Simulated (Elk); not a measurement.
# BaS: TB-mBJ and further runs, part 2 of 3

Aim: an all-electron ground state, then a pass on a fine mesh and the responses that follow from it, each started from the saved state. Runs: TB-mBJ in place of PBEsol (Elk); TB-mBJ, volume scaled by 0.97 (Elk); TB-mBJ, volume scaled by 1.03 (Elk); TB-mBJ with spin-orbit coupling (Elk).

Elk 11.2.3, locally patched; DFT TB-mBJ; atomic units in input and logs. Earlier steps stand in the parts before.

## 5. TB-mBJ in place of PBEsol, band lines, Elk

Contents of elk.in:

```
tasks
  20

xctype
  100 208 12

rgkmax
  7.5

gmaxvr
  14.0

lmaxapw
  9

lmaxo
  7

lmaxi
  2

nrmtscf
  1.5

lradstp
  4

nempty
  22

epspot
  0.6

epsengy
  1e-07

maxscl
  120

swidth
  0.001

mixtype
  1

beta0
  0.15

lorbcnd
  .true.

nxlo
  3

sppath
  './'

avec
  0.00000000000 6.03531281052 6.03531281052
  6.03531281052 0.00000000000 6.03531281052
  6.03531281052 6.03531281052 0.00000000000

atoms
  2
  'Ba.in'
  1
  0.000000000000 0.000000000000 0.000000000000   0.000 0.000 0.000
  'S.in'
  1
  0.500000000000 0.500000000000 0.500000000000   0.000 0.000 0.000

ngridk
  12 12 12

plot1d
  2 9
  0.5000000000 0.4796679560 -0.0203320440
  0.5000000000 0.5203320440 0.0203320440
```

On the command line:

```sh
OMP_NUM_THREADS=1 elk
```

Standard output:

```text
┌─────────────────────────────────┐
│ Elk code version 11.2.3 started │
└─────────────────────────────────┘

Info(readinput): the functional depends on the density's gradient
 twice the muffin-tin radial points are taken where nrmtscf is not given

┌───────────────────┐
│ Current task : 20 │
└───────────────────┘

Info(bandstr):
 Band structure plot written to BAND.OUT

 Fermi energy is at zero in plot

 Vertex location lines written to BANDLINES.OUT

┌──────────────────┐
│ Elk code stopped │
└──────────────────┘
```

Wall time 14 s (1 thread of Arm Neoverse V2, shared host); peak memory 0.07 GiB.

No table is drawn from this run.

## 6. TB-mBJ in place of PBEsol, TDDFT, Elk

Edit elk.in of step 5 so:

```diff
@@ -1,3 +1,3 @@
 tasks
-  20
+  320
 
@@ -40,3 +40,3 @@
 swidth
-  0.001
+  0.005
 
@@ -53,2 +53,11 @@
   3
+
+emaxrf
+  1.319
+
+fxctype
+  200
+
+gmaxrf
+  1.8
 
@@ -72,7 +81,9 @@
 ngridk
-  12 12 12
+  8 8 8
 
-plot1d
-  2 9
-  0.5000000000 0.4796679560 -0.0203320440
-  0.5000000000 0.5203320440 0.0203320440
+wplot
+  125 100 0
+  0.007350 0.926083
+
+fxclrc
+  0.1 0.0
```

On the command line:

```sh
OMP_NUM_THREADS=1 elk
```

The terminal shows:

```text
┌─────────────────────────────────┐
│ Elk code version 11.2.3 started │
└─────────────────────────────────┘

Info(readinput): the functional depends on the density's gradient
 twice the muffin-tin radial points are taken where nrmtscf is not given

┌────────────────────┐
│ Current task : 320 │
└────────────────────┘

Info(tddftlr):
 Dielectric tensor written to EPSILON_TDDFT_ij.OUT
 Inverse written to EPSINV_TDDFT_ij.OUT
 Macroscopic part written to EPSM_TDDFT_ij.OUT
 for components
  i = 1, j = 1

 Faraday angle parameters Δδ and Δβ written to FARADAY.OUT
 MOKE Kerr angle written to KERR_TDDFT.OUT
 Magnetic linear dichroism (MLD) spectrum written to MLD.OUT

 Note that the q-vector is zero and therefore the head of the
 tensor is a 3 × 3 matrix and the wings are 3 × ngrf matrices

┌──────────────────┐
│ Elk code stopped │
└──────────────────┘
```

Run time: 5.7 min. Hardware: 1 thread of Arm Neoverse V2, shared host; peak memory 0.09 GiB.

No table is drawn from this run.

## 7. TB-mBJ, volume scaled by 0.97, ground state, Elk

Contents of elk.in:

```
tasks
  0

xctype
  100 208 12

rgkmax
  7.5

gmaxvr
  14.0

lmaxapw
  9

lmaxo
  7

lmaxi
  2

nrmtscf
  1.5

lradstp
  4

nempty
  5

epspot
  0.6

epsengy
  1e-07

maxscl
  120

swidth
  0.001

mixtype
  1

beta0
  0.15

sppath
  './'

avec
  0.00000000000 5.97434588658 5.97434588658
  5.97434588658 0.00000000000 5.97434588658
  5.97434588658 5.97434588658 0.00000000000

atoms
  2
  'Ba.in'
  1
  0.000000000000 0.000000000000 0.000000000000   0.000 0.000 0.000
  'S.in'
  1
  0.500000000000 0.500000000000 0.500000000000   0.000 0.000 0.000

ngridk
  6 6 6
```

On the command line:

```sh
OMP_NUM_THREADS=1 elk
```

The terminal shows:

```text
┌─────────────────────────────────┐
│ Elk code version 11.2.3 started │
└─────────────────────────────────┘

Info(readinput): the functional depends on the density's gradient
 twice the muffin-tin radial points are taken where nrmtscf is not given

┌──────────────────┐
│ Current task : 0 │
└──────────────────┘

┌──────────────────┐
│ Elk code stopped │
└──────────────────┘
```

INFO.OUT:

```text
┌─────────────────────────┐
│ Elk code version 11.2.3 │
└─────────────────────────┘

All units are atomic (Hartree, Bohr, etc.)

┌─────────────────────────────────────────────────┐
│ Ground-state run starting from atomic densities │
└─────────────────────────────────────────────────┘

Lattice vectors :
   0.000000000       5.974345887       5.974345887
   5.974345887       0.000000000       5.974345887
   5.974345887       5.974345887       0.000000000

Reciprocal lattice vectors :
 -0.5258471326      0.5258471326      0.5258471326
  0.5258471326     -0.5258471326      0.5258471326
  0.5258471326      0.5258471326     -0.5258471326

Unit cell volume      :    426.4823705
Brillouin zone volume :   0.5816189146

Muffin-tin inner radius fraction :   0.1000000000E-01

Nuclei treated as point charges

Species : 1 (Ba)
 parameters loaded from : Ba.in
 name : barium
 nuclear charge    :   -56.00000000
 electronic charge :    56.00000000
 atomic mass :    250331.8071
 muffin-tin radius :    2.800000000
 number of radial points in muffin-tin :   1049
 inner part over the whole radius :   0.9883715327E-02
 number on inner part of muffin-tin    :    757
 approximate nuclear radius :   0.9171481901E-04
 number of mesh points to nuclear radius :    396
 atomic positions (lattice), magnetic fields (Cartesian) :
  1 :   0.00000000  0.00000000  0.00000000    0.00000000  0.00000000  0.00000000

Species : 2 (S)
 parameters loaded from : S.in
 name : sulphur
 nuclear charge    :   -16.00000000
 electronic charge :    16.00000000
 atomic mass :    58450.91931
 muffin-tin radius :    2.200000000
 number of radial points in muffin-tin :    597
 inner part over the whole radius :   0.9686679826E-02
 number on inner part of muffin-tin    :    421
 approximate nuclear radius :   0.6195814986E-04
 number of mesh points to nuclear radius :    199
 atomic positions (lattice), magnetic fields (Cartesian) :
  1 :   0.50000000  0.50000000  0.50000000    0.00000000  0.00000000  0.00000000

Total number of atoms per unit cell :    2
Total muffin-tin volume :    136.5545607
 ratio of muffin-tin to unit cell volume :   0.3201880549

Spin treatment :
 spin-unpolarised

Number of Bravais lattice symmetries :   48
Number of crystal symmetries         :   48
Crystal has inversion symmetry
Real symmetric eigensolver will be used

k-point grid :      6     6     6
k-point offset :    0.000000000       0.000000000       0.000000000
k-point set is reduced with full crystal symmetry group
Total number of k-points :       16

Muffin-tin radius times maximum |G+k| :    7.500000000
 using average radius
Maximum |G+k| for APW functions       :    3.000000000
Maximum (1/2)|G+k|²                   :    4.500000000
Maximum |G| for potential and density :    14.00000000
Constant for pseudocharge density :   10
 order of it for each species :   17  17
 order of it for pair densities of each species (exact exchange by exxq0 0: 18) :   14   8
Radial integration step length :    4

G-vector grid sizes :     40    40    40
Number of G-vectors :    19795

Maximum angular momentum used for
 APW functions            :    9
 outer part of muffin-tin :    7
 inner part of muffin-tin :    2

Total nuclear charge    :   -72.00000000
Total core charge       :    46.00000000
Total valence charge    :    26.00000000
Total excess charge     :    0.000000000
Total electronic charge :    72.00000000

Effective Wigner radius, rₛ :    1.122431878

Number of empty states         :     10
Total number of valence states :     24
Total number of core states    :     46

Third-order local-orbitals added for an l without core states : T
Total number of local-orbitals :     47

Using Libxc version 7.0.0
Exchange-correlation functional :    100   208    12
 mgga_x_tb09; lda_c_pw
 gradient requirement :    6
 meta-GGA
 potential-only functional

Smearing type :    3
 Fermi-Dirac
Smearing width :   0.1000000000E-02
Effective electronic temperature (K) :    315.7750248

Mixing type :    1
 Adaptive linear mixing

Kohn-Sham potential initialised from atomic data

┌──────────────────────────────┐
│ Self-consistent loop started │
└──────────────────────────────┘

┌─────────────────┐
│ Loop number : 1 │
└─────────────────┘

Energies :
 Fermi                       :    -0.38850862201900
 sum of occupied eigenvalues :     -5456.5927846280
 electron kinetic            :      9207.9483954031
 core electron kinetic       :      8886.5601135290
 Coulomb                     :     -17614.436448493
 Coulomb potential           :     -14116.789865980
 nuclear-nuclear             :     -732.49246939545
 electron-nuclear            :     -19657.755860484
 Hartree                     :      2775.8118813861
 Madelung                    :     -10556.041515503
 xc potential                :     -547.75131405065
 exchange                    :      0.0000000000000
 correlation                 :      0.0000000000000
 electron entropic           :    -0.23013152959619E-11
 total energy                :     -8406.4880530901

Density of states at Fermi energy :   0.9995061717E-07
 (states/Hartree/unit cell)

Estimated indirect band gap :   0.2223847259
 from k-point 1 to k-point 13
Estimated direct band gap   :   0.2255029538
 at k-point 13

Charges :
 core                        :    46.00000000
 valence                     :    26.00000000
 interstitial                :    1.834695780
 muffin-tins (core leakage)
  species : 1 (Ba)
   atom 1                    :    53.85582409     (  0.5875258111E-06)
  species : 2 (S)
   atom 1                    :    16.30948013     (  0.1690914107E-04)
 total in muffin-tins        :    70.16530422
 total calculated charge     :    71.99984035
 total charge                :    72.00000000
 error                       :   0.1596465839E-03

Tran-Blaha '09 constant c :    1.431680919

[... loops left out ...]

┌──────────────────┐
│ Loop number : 23 │
└──────────────────┘

Energies :
 Fermi                       :     0.18017578136435
 sum of occupied eigenvalues :     -5243.0038082010
 electron kinetic            :      9097.8236825505
 core electron kinetic       :      8823.2133018743
 Coulomb                     :     -17412.202814485
 Coulomb potential           :     -14036.906104090
 nuclear-nuclear             :     -732.49246939545
 electron-nuclear            :     -19332.591452464
 Hartree                     :      2652.8811073749
 Madelung                    :     -10393.749762440
 xc potential                :     -303.92138666104
 exchange                    :      0.0000000000000
 correlation                 :      0.0000000000000
 electron entropic           :    -0.22028591978259E-11
 total energy                :     -8314.3791319344

Density of states at Fermi energy :   0.9994774511E-07
 (states/Hartree/unit cell)

Estimated indirect band gap :   0.1168293086
 from k-point 1 to k-point 13
Estimated direct band gap   :   0.1188888208
 at k-point 13

Charges :
 core                        :    46.00000000
 valence                     :    26.00000000
 interstitial                :    3.634509704
 muffin-tins (core leakage)
  species : 1 (Ba)
   atom 1                    :    53.72002364     (  0.4081853149E-05)
  species : 2 (S)
   atom 1                    :    14.64546665     (  0.6349203529E-04)
 total in muffin-tins        :    68.36549030
 total calculated charge     :    71.99955672
 total charge                :    72.00000000
 error                       :   0.4432824298E-03

Tran-Blaha '09 constant c :    1.261531702

┌──────────────────────────────┐
│ Self-consistent loop stopped │
└──────────────────────────────┘

Wrote STATE.OUT
```

It took 22 s on 1 thread of Arm Neoverse V2, shared host; peak memory 0.08 GiB.

Gap on this mesh: 3.179 eV, least direct gap 3.235 eV.

The TB-mBJ parameter c is 1.262.

## 8. TB-mBJ, volume scaled by 1.03, ground state, Elk

Edit elk.in of step 7 so:

```diff
@@ -52,5 +52,5 @@
 avec
-  0.00000000000 5.97434588658 5.97434588658
-  5.97434588658 0.00000000000 5.97434588658
-  5.97434588658 5.97434588658 0.00000000000
+  0.00000000000 6.09507226936 6.09507226936
+  6.09507226936 0.00000000000 6.09507226936
+  6.09507226936 6.09507226936 0.00000000000
```

On the command line:

```sh
OMP_NUM_THREADS=1 elk
```

Standard output:

```text
┌─────────────────────────────────┐
│ Elk code version 11.2.3 started │
└─────────────────────────────────┘

Info(readinput): the functional depends on the density's gradient
 twice the muffin-tin radial points are taken where nrmtscf is not given

┌──────────────────┐
│ Current task : 0 │
└──────────────────┘

┌──────────────────┐
│ Elk code stopped │
└──────────────────┘
```

INFO.OUT:

```text
┌─────────────────────────┐
│ Elk code version 11.2.3 │
└─────────────────────────┘

All units are atomic (Hartree, Bohr, etc.)

┌─────────────────────────────────────────────────┐
│ Ground-state run starting from atomic densities │
└─────────────────────────────────────────────────┘

Lattice vectors :
   0.000000000       6.095072269       6.095072269
   6.095072269       0.000000000       6.095072269
   6.095072269       6.095072269       0.000000000

Reciprocal lattice vectors :
 -0.5154315675      0.5154315675      0.5154315675
  0.5154315675     -0.5154315675      0.5154315675
  0.5154315675      0.5154315675     -0.5154315675

Unit cell volume      :    452.8627234
Brillouin zone volume :   0.5477382011

Muffin-tin inner radius fraction :   0.1000000000E-01

Nuclei treated as point charges

Species : 1 (Ba)
 parameters loaded from : Ba.in
 name : barium
 nuclear charge    :   -56.00000000
 electronic charge :    56.00000000
 atomic mass :    250331.8071
 muffin-tin radius :    2.800000000
 number of radial points in muffin-tin :   1049
 inner part over the whole radius :   0.9883715327E-02
 number on inner part of muffin-tin    :    757
 approximate nuclear radius :   0.9171481901E-04
 number of mesh points to nuclear radius :    396
 atomic positions (lattice), magnetic fields (Cartesian) :
  1 :   0.00000000  0.00000000  0.00000000    0.00000000  0.00000000  0.00000000

Species : 2 (S)
 parameters loaded from : S.in
 name : sulphur
 nuclear charge    :   -16.00000000
 electronic charge :    16.00000000
 atomic mass :    58450.91931
 muffin-tin radius :    2.200000000
 number of radial points in muffin-tin :    597
 inner part over the whole radius :   0.9686679826E-02
 number on inner part of muffin-tin    :    421
 approximate nuclear radius :   0.6195814986E-04
 number of mesh points to nuclear radius :    199
 atomic positions (lattice), magnetic fields (Cartesian) :
  1 :   0.50000000  0.50000000  0.50000000    0.00000000  0.00000000  0.00000000

Total number of atoms per unit cell :    2
Total muffin-tin volume :    136.5545607
 ratio of muffin-tin to unit cell volume :   0.3015363236

Spin treatment :
 spin-unpolarised

Number of Bravais lattice symmetries :   48
Number of crystal symmetries         :   48
Crystal has inversion symmetry
Real symmetric eigensolver will be used

k-point grid :      6     6     6
k-point offset :    0.000000000       0.000000000       0.000000000
k-point set is reduced with full crystal symmetry group
Total number of k-points :       16

Muffin-tin radius times maximum |G+k| :    7.500000000
 using average radius
Maximum |G+k| for APW functions       :    3.000000000
Maximum (1/2)|G+k|²                   :    4.500000000
Maximum |G| for potential and density :    14.00000000
Constant for pseudocharge density :   10
 order of it for each species :   17  17
 order of it for pair densities of each species (exact exchange by exxq0 0: 18) :   14   8
Radial integration step length :    4

G-vector grid sizes :     40    40    40
Number of G-vectors :    20875

Maximum angular momentum used for
 APW functions            :    9
 outer part of muffin-tin :    7
 inner part of muffin-tin :    2

Total nuclear charge    :   -72.00000000
Total core charge       :    46.00000000
Total valence charge    :    26.00000000
Total excess charge     :    0.000000000
Total electronic charge :    72.00000000

Effective Wigner radius, rₛ :    1.145113381

Number of empty states         :     10
Total number of valence states :     24
Total number of core states    :     46

Third-order local-orbitals added for an l without core states : T
Total number of local-orbitals :     47

Using Libxc version 7.0.0
Exchange-correlation functional :    100   208    12
 mgga_x_tb09; lda_c_pw
 gradient requirement :    6
 meta-GGA
 potential-only functional

Smearing type :    3
 Fermi-Dirac
Smearing width :   0.1000000000E-02
Effective electronic temperature (K) :    315.7750248

Mixing type :    1
 Adaptive linear mixing

Kohn-Sham potential initialised from atomic data

┌──────────────────────────────┐
│ Self-consistent loop started │
└──────────────────────────────┘

┌─────────────────┐
│ Loop number : 1 │
└─────────────────┘

Energies :
 Fermi                       :    -0.38529515426639
 sum of occupied eigenvalues :     -5451.7925498648
 electron kinetic            :      9204.3366694903
 core electron kinetic       :      8883.8522765180
 Coulomb                     :     -17608.377501757
 Coulomb potential           :     -14115.009491797
 nuclear-nuclear             :     -717.98383642576
 electron-nuclear            :     -19675.797324697
 Hartree                     :      2785.4036593666
 Madelung                    :     -10550.872755858
 xc potential                :     -541.11972755837
 exchange                    :      0.0000000000000
 correlation                 :      0.0000000000000
 electron entropic           :    -0.23141400920431E-11
 total energy                :     -8404.0408322663

Density of states at Fermi energy :   0.9994910839E-07
 (states/Hartree/unit cell)

Estimated indirect band gap :   0.2227262166
 from k-point 1 to k-point 13
Estimated direct band gap   :   0.2263208358
 at k-point 13

Charges :
 core                        :    46.00000000
 valence                     :    26.00000000
 interstitial                :    1.869049245
 muffin-tins (core leakage)
  species : 1 (Ba)
   atom 1                    :    53.83139056     (  0.6360371927E-06)
  species : 2 (S)
   atom 1                    :    16.29956019     (  0.1748848812E-04)
 total in muffin-tins        :    70.13095076
 total calculated charge     :    71.99986901
 total charge                :    72.00000000
 error                       :   0.1309941512E-03

Tran-Blaha '09 constant c :    1.428819250

[... loops left out ...]

┌──────────────────┐
│ Loop number : 25 │
└──────────────────┘

Energies :
 Fermi                       :     0.16293409649919
 sum of occupied eigenvalues :     -5244.7791172667
 electron kinetic            :      9097.6101899302
 core electron kinetic       :      8823.1259860556
 Coulomb                     :     -17412.020321608
 Coulomb potential           :     -14038.495200498
 nuclear-nuclear             :     -717.98383642576
 electron-nuclear            :     -19359.068360402
 Hartree                     :      2665.0318752194
 Madelung                    :     -10392.772721359
 xc potential                :     -303.89410669874
 exchange                    :      0.0000000000000
 correlation                 :      0.0000000000000
 electron entropic           :    -0.21666918851171E-11
 total energy                :     -8314.4101316780

Density of states at Fermi energy :   0.9995208475E-07
 (states/Hartree/unit cell)

Estimated indirect band gap :   0.1199695058
 from k-point 1 to k-point 13
Estimated direct band gap   :   0.1234081796
 at k-point 13

Charges :
 core                        :    46.00000000
 valence                     :    26.00000000
 interstitial                :    3.701188110
 muffin-tins (core leakage)
  species : 1 (Ba)
   atom 1                    :    53.68557752     (  0.4070809609E-05)
  species : 2 (S)
   atom 1                    :    14.61323437     (  0.6308618615E-04)
 total in muffin-tins        :    68.29881189
 total calculated charge     :    71.99959795
 total charge                :    72.00000000
 error                       :   0.4020464055E-03

Tran-Blaha '09 constant c :    1.258538922

┌──────────────────────────────┐
│ Self-consistent loop stopped │
└──────────────────────────────┘

Wrote STATE.OUT
```

Run time: 24 s. Hardware: 1 thread of Arm Neoverse V2, shared host; peak memory 0.08 GiB.

Gap on this mesh: 3.265 eV, least direct gap 3.358 eV.

The TB-mBJ parameter c is 1.259.

[end of part 2 of 3]
